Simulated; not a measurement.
**Ti2Pd: what symmetry allows forces and stress to be**

```yaml
crystal:
  lattice:
    - [-1.51052, 1.51052, 4.83939]
    - [1.51052, -1.51052, 4.83939]
    - [1.51052, 1.51052, -4.83939]
  atoms:
    - { symbol: Ti, position: [0.33635, 0.33635, 0.00000] }
    - { symbol: Ti, position: [0.66365, 0.66365, 0.00000] }
    - { symbol: Pd, position: [0.00000, 0.00000, 0.00000] }
```

Theory: DFT PBE, scalar-relativistic, plane waves, PAW.

Settings: cutoff 420 eV, Γ-centred mesh 16×16×16 on the computed 3-atom cell, Gaussian smearing of 0.10 eV; no spin polarisation.

This distorted cell has space group I4/mmm, with 16 operations.

Without a calculation: in which directions can each atom feel a force?

A force must be left unchanged by every operation that keeps its atom in place, so it lies in the space that those operations leave fixed. Atoms that the group maps onto each other feel forces of one size.
```csv
atom,site symmetry,operations at the site,equivalent to atom,allowed force (Cartesian)
Ti1,4mm,8,1,"along (0.00, 0.00, 1.00)"
Ti2,4mm,8,1,"along (0.00, 0.00, 1.00)"
Pd3,4/mmm,16,3,none
```

That leaves 1 independent force component of 9. A relaxation in this cell that keeps the symmetry moves the atoms in these directions alone.

And the stress tensor?

It must be invariant under the point group, which leaves 2 independent components: yz, xz, xy vanish; xx = yy.

Do the computed values obey this?

Yes. Forces (eV/Å):
```
Ti1  0.000  0.000 -0.321
Ti2  0.000  0.000  0.321
Pd3  0.000  0.000  0.000
```

Stress (GPa, compression positive, xx yy zz yz xz xy): 17.28 17.28 15.86 0.00 0.00 0.00. The program imposes the same operations on density, forces and stress, so this confirms the analysis and is no independent test of the calculation.

Timing: the PBE single point behind this (3 atoms in its input) took 16 s on one thread (processor not recorded). The program was a development build.
